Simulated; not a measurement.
Runs of the program on MnRh. Symmetry: Pm-3m, No. 221, cubic system. Conventional cell: a = 3.044 Å, b = 3.044 Å, c = 3.044 Å, α = 90.00°, β = 90.00°, γ = 90.00°. Around Rh (site symmetry m-3m) lie 8 Mn at 2.64 Å. Around Mn (site symmetry m-3m) lie 8 Rh at 2.64 Å.

| cell | pressure (GPa) | moment (μB) |
| --- | --- | --- |
| relaxed | 0.0 | (a) |
| relaxed to 30 GPa | 30.0 | 3.86 |
| relaxed to 20 GPa | 20.0 | (b) |
| relaxed to 5 GPa | 5.0 | 4.00 |
| relaxed to 10 GPa | 10.0 | 3.97 |

Alike in all rows: task relaxation of cell and atoms; level PBEsol; potentials or basis all-electron LAPW, scalar-relativistic; spin collinear, ferromagnetic start; k mesh 9 × 9 × 9; smearing fermi-dirac 0.05 eV; basis error allowed 0.001 eV/atom.

Question: Estimate the missing entries.

Answer: (a) 4.03; (b) 3.92.

Run times: 5 timed runs behind this (PBEsol cell relaxation; inputs of 2 atoms) took 42 to 52 s of wall time each (median 46 s), on 2 threads of Arm Neoverse V2. The hosts were shared, and the program was a development build.
